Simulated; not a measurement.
## RbH: a sweep of one setting

```yaml
crystal:
  lattice:
    - [0.00000, 3.01850, 3.01850]
    - [3.01850, 0.00000, 3.01850]
    - [3.01850, 3.01850, 0.00000]
  atoms:
    - { symbol: Rb, position: [0.00000, 0.00000, 0.00000] }
    - { symbol: H, position: [0.50000, 0.50000, 0.50000] }
```

Atom numbers follow the list: Rb1, H2.

The conventional cell has a = 6.037 Å, b = 6.037 Å, c = 6.037 Å, α = 90.00°, β = 90.00°, γ = 90.00°. Around Rb (atom 1) lie 6 H at 3.02 Å. H (atom 2) is surrounded by 6 Rb at 3.02 Å.

The cell is COD entry 9008709, as deposited and not checked against the literature; nothing was relaxed.

Level of theory: DFT, PBE, PAW with the program's default frozen-core files, scalar-relativistic.

Numerical set-up: a Γ-centred 9×9×9 k mesh, Fermi–Dirac smearing of 0.01 eV, cutoff 420 eV, no spin polarisation. One setting is then changed at a time.

P includes the program's estimate of the Pulay (finite-basis) term, listed apart; without it the pressure would be far more sensitive to the cutoff.

```tsv
PAW cutoff (eV)	free energy less the base's (meV/atom)	P (GPa)	Pulay term in P (GPa)	gap on the mesh (eV)
420 (base)	0.0	0.08	0.03	3.096
250	?	?	0.71	3.090
350	3.0	0.08	0.10	3.095
500	-0.7	0.08	0.01	3.096
600	-0.8	0.08	0.00	3.096
800	-0.8	0.08	0.00	3.096
```

(1) Give the missing entry: row "250", column "P (GPa)".

(2) Give the missing entry: row "250", column "free energy less the base's (meV/atom)".

Answers

(1) 0.13.

(2) 28.9.

Timing: 6 timed runs behind this (inputs of 2 atoms) took 1.7 to 9.2 s of wall time each (median 2.8 s), on one thread of Intel Xeon Platinum 8488C (Sapphire Rapids), where recorded. Launch command: `dft run input.yaml --threads 1 --pin off --max-ram 2048MiB --backend cpu --events-out ev --progress --plain --runs-dir out`. Some hosts were shared with other jobs. The program was a development build.
